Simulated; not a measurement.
## Eu2O3: the effect of functional

The system is Eu2O3.

```
CELL_PARAMETERS angstrom
3.78830 0.00000 0.00000
-1.89415 3.28076 0.00000
0.00000 0.00000 5.82084
ATOMIC_POSITIONS crystal
Eu 0.33333 0.66667 0.24244
Eu 0.66667 0.33333 0.75756
O 0.33333 0.66667 0.65110
O 0.66667 0.33333 0.34890
O 0.00000 0.00000 0.00000
```

Measurements of this composition are mostly on another form, of space group No. 206.

Alike in all runs:

| Quantity | Value |
| --- | --- |
| Program | unnamed code |
| Task | band structure |
| Potentials or basis | all-electron LAPW, scalar-relativistic |
| Basis error allowed | 0.002 eV/atom |
| k mesh | 8 × 8 × 5 |
| Occupations | fermi-dirac, width 0.05 eV |
| Spin | collinear spin, ferromagnetic start |
| Starting moments | [7.0, 7.0, 0.0, 0.0, 0.0] μB |

One run gave: pressure -4.6 GPa; largest force 0.25 eV/Å. Which functional did it use?
A. LDA
B. PBEsol
C. r2SCAN

B.

| functional | cutoff | pressure (GPa) | largest force (eV/Å) |
| --- | --- | --- | --- |
| PBEsol | 343 eV (chosen from the basis error) | -4.6 | 0.25 |
| LDA | 343 eV (chosen from the basis error) | -9.0 | 0.36 |
| r2SCAN | 344 eV (chosen from the basis error) | -1.6 | 0.15 |

Caveats: an open f shell can end in a state above the lowest.

Wall time of the runs with 5 atoms in the input: PBEsol band structure, 5.4 min; LDA band structure, 5.9 min; r2SCAN band structure, 8.7 min. They ran on 4 threads of Intel Xeon at 2.5 GHz (Skylake/Cascade Lake). The times give a sense of scale, and aren't a controlled comparison. The hosts were shared, and the program was a development build.
